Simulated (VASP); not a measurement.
# AlP (F-43m) in VASP: notebook

One crystal, AlP, is run at these levels: LDA; tasks: dielectric tensor.

All numbers are computed with VASP 6.6.1; they aren't measurements. Logs are shortened: lines on timing, memory, paths and dates and some standing lists are left out, and cuts for length are marked.

## 1. The structure

The structure is cubic, space group F-43m (No. 216). Conventional cell: a = 5.451 Å, b = 5.451 Å, c = 5.451 Å, α = 90.00°, β = 90.00°, γ = 90.00°. Around P (site symmetry -43m) lie 4 Al at 2.36 Å. Around Al (site symmetry -43m) lie 4 P at 2.36 Å.

## 2. Dielectric tensor, LDA

File INCAR:

```
ALGO = Normal ; EDIFF = 1E-8
ENCUT = 520 ; ISIF = 2
ISMEAR = 0 ; LASPH = True
LCHARG = False ; LEPSILON = True
LREAL = False ; LWAVE = False
NELM = 100 ; PREC = Accurate
SIGMA = 0.01
```

File KPOINTS:

```
k-points
0
Gamma
  4 4 4
```

File POSCAR:

```
AlP
1.0
    0.0000000000      2.7255000000      2.7255000000
    2.7255000000      0.0000000000      2.7255000000
    2.7255000000      2.7255000000      0.0000000000
P Al
1 1
Direct
    0.7500000000      0.7500000000      0.7500000000
    0.0000000000      0.0000000000      0.0000000000
```

Potentials or basis: VASP PAW LDA potentials, release 64 (P, Al).

Run with:

```bash
> cat potpaw_LDA.64/P/POTCAR potpaw_LDA.64/Al/POTCAR > POTCAR
> mpirun -np 1 vasp_std > vasp.out
```

OUTCAR:

```text
EDIFF = 1E-8
   ENCUT = 520
   ISIF = 2
   ISMEAR = 0
   LASPH = True
   LEPSILON = True
   LREAL = False
   NELM = 100
   PREC = Accurate

 Found      8 irreducible k-points:

 Following reciprocal coordinates:
            Coordinates               Weight
  0.000000  0.000000  0.000000      1.000000
  0.250000  0.000000  0.000000      8.000000
  0.500000  0.000000  0.000000      4.000000
  0.250000  0.250000  0.000000      6.000000
  0.500000  0.250000  0.000000     24.000000
 -0.250000  0.250000  0.000000     12.000000
   k-points           NKPTS =      8   k-points in BZ     NKDIM =      8   number of bands    NBANDS=      8
   number of dos      NEDOS =    301   number of ions     NIONS =      2
   total plane-waves  NPLWV =  27000
   dimension x,y,z NGX =    30 NGY =   30 NGZ =   30
   dimension x,y,z NGXF=    60 NGYF=   60 NGZF=   60
   ions per type =               1   1
   NGX,Y,Z   is equivalent  to a cutoff of  12.94, 12.94, 12.94 a.u.
   NGXF,Y,Z  is equivalent  to a cutoff of  25.88, 25.88, 25.88 a.u.
 SYSTEM =  unknown system
   PREC   = accura    normal or accurate (medium, high low for compatibility)
   ISTART =      0    job   : 0-new  1-cont  2-samecut
   ICHARG =      2    charge: 1-file 2-atom 10-const
   ISPIN  =      1    spin polarized calculation?
   LNONCOLLINEAR =      F non collinear calculations
   LSORBIT =      F    spin-orbit coupling
   LASPH  =      T    aspherical Exc in radial PAW
   ENCUT  =  520.0 eV  38.22 Ry    6.18 a.u.   7.17  7.17  7.17*2*pi/ulx,y,z
   NELM   =    100;   NELMIN=  2; NELMDL= -5     # of ELM steps
   EDIFF  = 0.1E-07   stopping-criterion for ELM
   LREAL  =      F    real-space projection
   EDIFFG = 0.1E-06   stopping-criterion for IOM
   NSW    =      0    number of steps for IOM
   IBRION =     -1    ionic relax: 0-MD 1-quasi-New 2-CG
   NFREE  =      0    steps in history (QN), initial steepest desc. (CG)
   ISIF   =      2    stress and relaxation
   ISYM   =      2    0-nonsym 1-usesym 2-fastsym
   POTIM  = 0.5000    time-step for ionic-motion
   TEBEG  =    0.0;   TEEND  =   0.0 temperature during run
   PSTRESS=    0.0 pullay stress
   NELECT =       8.0000    total number of electrons
   NUPDOWN=      -1.0000    fix difference up-down
   EMIN   =  10.00;   EMAX   =-10.00  energy-range for DOS
   EFERMI =   0.00;   METHOD = LEGACY
   ISMEAR =     0;   SIGMA  =   0.01  broadening in eV -4-tet -1-fermi 0-gaus
   EFERMI_NEDOS =   21; number of points for ismear=-14 and -15
   IALGO  =     38    algorithm
   IMIX   =      4    mixing-type and parameters
     AMIX     =   0.40;   BMIX     =  1.00
     AMIX_MAG =   1.60;   BMIX_MAG =  1.00
  volume/ion in A,a.u.               =      20.25       136.63
  Fermi-wavevector in a.u.,A,eV,Ry     =   0.953488  1.801831 12.369596  0.909140
  Thomas-Fermi vector in A             =   2.082148
   LORBIT       =      0    0 simple, 1 ext, 2 COOP (PROOUT), +10 PAW based schemes
   GGA     = CA    functional components
   LHFCALC =     F    Hartree Fock is set to
   AEXX    =    0.0000 exact exchange contribution
   IVDW    =     0    specifies the selected vdW correction
   LEPSILON=     T    determine dielectric tensor
   LRPA    =     F    only Hartree local field effects (RPA)
 non-spin polarized calculation
 Gauss-broadening in eV      SIGMA  =   0.01
  energy-cutoff  :      520.00
  volume of cell :       40.49
 maximum number of plane-waves:      1106
 NGX is ok and might be reduce to    30
   NGX = 15   NGY = 15   NGZ = 15

--------------------------------------- Ionic step        1  -------------------------------------------

 number of electron       7.9999999 magnetization

 E-fermi :   4.6417     XC(G=0):  -9.4576

 val. band max:        4.5368139304   @ k =   0.0000   0.0000   0.0000
 cond. band min:       5.9335775632   @ k =   0.5000   0.5000   0.0000
 fundamental gap:      1.3967636327
 Fermi energy:         4.6416708210

 k-point     1 :       0.0000    0.0000    0.0000
  band No.  band energies     occupation
      1      -7.0048      2.00000
      2       4.5368      2.00000
      3       4.5368      2.00000
      4       4.5368      2.00000
      5       7.6837      0.00000
      6       8.9865      0.00000
      7       8.9865      0.00000
      8       8.9865      0.00000

 k-point     2 :       0.2500    0.0000    0.0000
  band No.  band energies     occupation
      1      -6.3366      2.00000
      2       1.3050      2.00000
      3       4.0853      2.00000
      4       4.0853      2.00000
      5       7.7163      0.00000
      6       9.5787      0.00000
      7       9.5787      0.00000
      8      11.3364      0.00000

 k-point     3 :       0.5000    0.0000    0.0000
  band No.  band energies     occupation
      1      -5.2864      2.00000
      2      -1.0882      2.00000
      3       3.7614      2.00000
      4       3.7614      2.00000
      5       7.1983      0.00000
      6       9.2389      0.00000
      7       9.2389      0.00000
      8      12.5876      0.00000

 k-point     4 :       0.2500    0.2500    0.0000
  band No.  band energies     occupation
      1      -6.1067      2.00000
      2       1.6037      2.00000
      3       3.2201      2.00000
      4       3.2201      2.00000
      5       7.2414      0.00000
      6       8.4775      0.00000
      7      11.5254      0.00000
      8      11.5254      0.00000

 k-point     5 :       0.5000    0.2500    0.0000
  band No.  band energies     occupation
      1      -5.0190      2.00000
      2      -0.4408      2.00000
      3       1.8099      2.00000
      4       2.9587      2.00000
      5       7.1686      0.00000
      6       9.7252      0.00000
      7      11.3111      0.00000
      8      11.5622      0.00000

 k-point     6 :      -0.2500    0.2500    0.0000
  band No.  band energies     occupation
      1      -5.4152      2.00000
      2       0.1286      2.00000
      3       1.6378      2.00000
      4       3.6794      2.00000
      5       8.1666      0.00000
      6      10.4991      0.00000
      7      10.6375      0.00000
      8      11.0286      0.00000

 [... further k-points ...]

  FORCE on cell =-STRESS in cart. coord.  units (eV):
  Direction    XX          YY          ZZ          XY          YZ          ZX
  --------------------------------------------------------------------------------------
  -------------------------------------------------------------------------------------
  Total       -0.0944769     -0.0944769     -0.0944769      0.0000000      0.0000000      0.0000000
  in kB       -3.7382449     -3.7382449     -3.7382449      0.0000000      0.0000000      0.0000000
  external PRESSURE =      -3.7382449 kB  Pullay stress =       0.0000000 kB

 VOLUME and BASIS-vectors are now :
 -----------------------------------------------------------------------------
  energy-cutoff  :      520.00
  volume of cell :       40.49
      direct lattice vectors                 reciprocal lattice vectors
     0.000000000  2.725500000  2.725500000    -0.183452578  0.183452578  0.183452578
     2.725500000  0.000000000  2.725500000     0.183452578 -0.183452578  0.183452578
     2.725500000  2.725500000  0.000000000     0.183452578  0.183452578 -0.183452578

 POSITION                                       TOTAL-FORCE (eV/Angst)
 -----------------------------------------------------------------------------------
      4.08825      4.08825      4.08825        -0.000000     -0.000000     -0.000000
      0.00000      0.00000      0.00000         0.000000      0.000000      0.000000
 -----------------------------------------------------------------------------------
    total drift:                                0.000000      0.000000      0.000000

  FREE ENERGIE OF THE ION-ELECTRON SYSTEM (eV)
  ---------------------------------------------------
  free  energy   TOTEN  =       -11.3081191505 eV

  energy  without entropy=      -11.3081191505  energy(sigma->0) =      -11.30811915

 HEAD OF MICROSCOPIC STATIC DIELECTRIC TENSOR (INDEPENDENT PARTICLE, excluding Hartree and local field effects)
 ------------------------------------------------------
          13.280066    -0.000000     0.000000
          -0.000000    13.280066     0.000000
           0.000000     0.000000    13.280066
 ------------------------------------------------------

 Free energy of the ion-electron system (eV)
  ---------------------------------------------------
  ---------------------------------------------------
  free energy    TOTEN  =        -1.35548477 eV

  energy without entropy =       -1.35548477

------------------------ aborting loop because EDIFF is reached ----------------------------------------

--------------------------------------- Ionic step        2  -------------------------------------------

------------------------ aborting loop because EDIFF is reached ----------------------------------------

--------------------------------------- Ionic step        3  -------------------------------------------

 Free energy of the ion-electron system (eV)
  ---------------------------------------------------
  ---------------------------------------------------
  free energy    TOTEN  =        -1.35548504 eV

  energy without entropy =       -1.35548504

------------------------ aborting loop because EDIFF is reached ----------------------------------------

 PIEZOELECTRIC TENSOR FIELD DIRECTION 3  (e Angst)
 -----------------------------------------------------------------------------
     0.00152  1.93724  0.00000           (  0.00000 -0.03255  0.00000)
     1.93724  0.00152  0.00000           ( -0.03255  0.00000  0.00000)
     0.00000  0.00000 -0.00315           (  0.00000  0.00000 -0.00000)

 PIEZOELECTRIC TENSOR FIELD DIRECTION 3  (C/m^2)
 -----------------------------------------------------------------------------
     0.00060  0.76653  0.00000
     0.76653  0.00060  0.00000
     0.00000  0.00000 -0.00124

 MACROSCOPIC STATIC DIELECTRIC TENSOR (including local field effects in DFT)
 ------------------------------------------------------
          12.348384     0.000000     0.000000
           0.000000    12.348384    -0.000000
           0.000000     0.000000    12.348384
 ------------------------------------------------------

 PIEZOELECTRIC TENSOR (including local field effects)  for field in x, y, z        (e  Angst)
          XX          YY          ZZ          XY          YZ          ZX
  --------------------------------------------------------------------------------
  x     0.00000     0.00000     0.00000     0.00000     1.94494    -0.00000
  y     0.00000     0.00000    -0.00000     0.00000     0.00000     1.94494
  z     0.00000     0.00000     0.00000     1.94494     0.00000     0.00000

 PIEZOELECTRIC TENSOR (including local field effects)  for field in x, y, z        (C/m^2)
          XX          YY          ZZ          XY          YZ          ZX
  --------------------------------------------------------------------------------
  x     0.00000     0.00000     0.00000     0.00000     0.76957    -0.00000
  y     0.00000     0.00000    -0.00000     0.00000     0.00000     0.76957
  z     0.00000     0.00000     0.00000     0.76957     0.00000     0.00000

 BORN EFFECTIVE CHARGES (including local field effects) (in |e|, cummulative output)
 ---------------------------------------------------------------------------------
 ion    1
    1    -2.68380     0.00000     0.00000
    2     0.00000    -2.68380     0.00000
    3     0.00000     0.00000    -2.68380
 ion    2
    1     2.68380    -0.00000    -0.00000
    2    -0.00000     2.68380    -0.00000
    3     0.00000    -0.00000     2.68380
```

It took 22 s on 1 thread of Intel Xeon Platinum 8559C (Emerald Rapids), shared host; peak memory 0.15 GiB.

These settings aren't checked as converged: the numbers below hold their error.

Results:

| Quantity | Value |
| --- | --- |
| Band gap on the k mesh | 1.40 eV, indirect (least direct gap 3.15 eV) |
| Electronic dielectric tensor (diagonal) | 12.35 |
| Born charges (mean of the diagonal) | P -2.68; Al +2.68 e |

Caveat: the k mesh is coarse (spacing up to 0.50 Å⁻¹), so the values aren't converged.

## 3. Dielectric tensor, LDA

INCAR: that of step 2 with these lines changed.

```diff
@@ -1,3 +1,3 @@
 ALGO = Normal ; EDIFF = 1E-8
-ENCUT = 520 ; ISIF = 2
+ENCUT = 400 ; ISIF = 2
 ISMEAR = 0 ; LASPH = True
```

File KPOINTS:

```
k-points
0
Gamma
  5 5 5
```

POSCAR is that of step 2.

Potentials or basis: VASP PAW LDA potentials, release 64 (P, Al).

Run with:

```bash
> cat potpaw_LDA.64/P/POTCAR potpaw_LDA.64/Al/POTCAR > POTCAR
> mpirun -np 1 vasp_std > vasp.out
```

OUTCAR:

```text
EDIFF = 1E-8
   ENCUT = 400
   ISIF = 2
   ISMEAR = 0
   LASPH = True
   LEPSILON = True
   LREAL = False
   NELM = 100
   PREC = Accurate

 Found     10 irreducible k-points:

 Following reciprocal coordinates:
            Coordinates               Weight
  0.000000  0.000000  0.000000      1.000000
  0.200000  0.000000  0.000000      8.000000
  0.400000  0.000000  0.000000      8.000000
  0.200000  0.200000  0.000000      6.000000
  0.400000  0.200000  0.000000     24.000000
 -0.400000  0.200000  0.000000     24.000000
   k-points           NKPTS =     10   k-points in BZ     NKDIM =     10   number of bands    NBANDS=      8
   number of dos      NEDOS =    301   number of ions     NIONS =      2
   total plane-waves  NPLWV =  21952
   dimension x,y,z NGX =    28 NGY =   28 NGZ =   28
[... 204 lines left out ...]
     0.71744  0.00029  0.00000
     0.00000  0.00000 -0.00091

 MACROSCOPIC STATIC DIELECTRIC TENSOR (including local field effects in DFT)
 ------------------------------------------------------
          10.319999    -0.000000     0.000000
          -0.000000    10.319999    -0.000000
           0.000000    -0.000000    10.319999
 ------------------------------------------------------

 PIEZOELECTRIC TENSOR (including local field effects)  for field in x, y, z        (e  Angst)
          XX          YY          ZZ          XY          YZ          ZX
  --------------------------------------------------------------------------------
  x     0.00000     0.00000     0.00000     0.00000     1.81953     0.00000
  y     0.00000     0.00000     0.00000     0.00000     0.00000     1.81953
  z     0.00000     0.00000     0.00000     1.81953    -0.00000    -0.00000

 PIEZOELECTRIC TENSOR (including local field effects)  for field in x, y, z        (C/m^2)
          XX          YY          ZZ          XY          YZ          ZX
  --------------------------------------------------------------------------------
  x     0.00000     0.00000     0.00000     0.00000     0.71995     0.00000
  y     0.00000     0.00000     0.00000     0.00000     0.00000     0.71995
  z     0.00000     0.00000     0.00000     0.71995    -0.00000    -0.00000

 BORN EFFECTIVE CHARGES (including local field effects) (in |e|, cummulative output)
 ---------------------------------------------------------------------------------
 ion    1
    1    -2.42501     0.00000    -0.00000
    2     0.00000    -2.42501     0.00000
    3     0.00000     0.00000    -2.42501
 ion    2
    1     2.42501    -0.00000     0.00000
    2    -0.00000     2.42501     0.00000
    3    -0.00000    -0.00000     2.42501
```

Run time: 23 s. Hardware: 1 thread of Intel Xeon Platinum 8559C (Emerald Rapids), shared host; peak memory 0.15 GiB.

The run converged, but some of its settings lie outside the range that counts as converged, so its numbers aren't taken as properties of the crystal.

Results:

* Band gap on the k mesh: 1.67 eV, indirect (least direct gap 3.16 eV)
* Electronic dielectric tensor (diagonal): 10.32
* Born charges (mean of the diagonal): P -2.43; Al +2.43 e

Caveat: an odd mesh through Γ misses points on the zone boundary, where band edges often lie.

## 4. The reference run

An earlier run on the cell as given: functional PBE; potentials or basis VASP PAW PBE potentials, release 64 (P, Al); cutoff 520 eV; k mesh 8 × 8 × 8; occupations fermi-dirac, width 0.05 eV; no spin polarisation.

* Pressure: 2.6 GPa
* Band gap on the k mesh: 1.57 eV, indirect (least direct gap 3.35 eV)
